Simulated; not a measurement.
## Generalised stacking fault in ZrS$_{2}$

The calculation used DFT PBE, scalar-relativistic, plane waves, PAW. Cutoff 420 eV, Γ-centred 8×8×3 k-points, Gaussian smearing of 0.05 eV. No spin polarisation. Energies are free energies at this smearing, counted from the undisturbed cell; pressure is positive in compression.

The starting cell (as given, not relaxed at this level; it stands at 3.0 GPa):

```yaml
crystal:
  lattice:
    - [-3.63000, 0.00000, 0.00000]
    - [-1.81500, -3.14367, 0.00000]
    - [0.00000, 0.00000, 11.70000]
  atoms:
    - { symbol: Zr, position: [0.00000, 0.00000, 0.75000] }
    - { symbol: Zr, position: [0.00000, 0.00000, 0.25000] }
    - { symbol: S, position: [0.33333, 0.33333, 0.87460] }
    - { symbol: S, position: [0.33333, 0.33333, 0.37460] }
    - { symbol: S, position: [0.66667, 0.66667, 0.12540] }
    - { symbol: S, position: [0.66667, 0.66667, 0.62540] }
```

The cell holds layers and no dispersion correction was added, so their binding is poorly described.

The cut lies on the cell's a–b face, a (0 0 1) plane (indices in the standard cell, whose axes needn't be the Cartesian ones shown) of area 11.41 Å², between layers 2.93 Å apart. Vector c is tilted by f times 1·a + 0·b (length 3.630 Å) with the atoms' Cartesian places fixed: one unrelaxed fault a cell.

```csv
f,γ (mJ/m²),"shear traction, the slope of γ along the slip (GPa)",gap on the mesh (eV)
0.0000,0,0.0,0.81
0.1000,9,0.5,0.78
0.2000,34,0.8,0.70
0.3000,65,0.8,0.61
0.4000,?,?,0.55
0.5000,102,0.0,0.54
```

By symmetry 0.6000 repeats 0.4000, 0.8000 repeats 0.2000, 0.7000 repeats 0.3000, 0.9000 repeats 0.1000 in energy; the slope of the energy along the path changes sign there.

Task: Give the withheld values.

Result: γ (mJ/m²) at f = 0.4000: 91; shear traction, the slope of γ along the slip (GPa) at f = 0.4000: 0.5.

Cost: 6 runs of about 4.1 core-minutes in all, on Intel Xeon Processor @ 2.50GHz (Skylake/Cascade Lake) (shared hosts).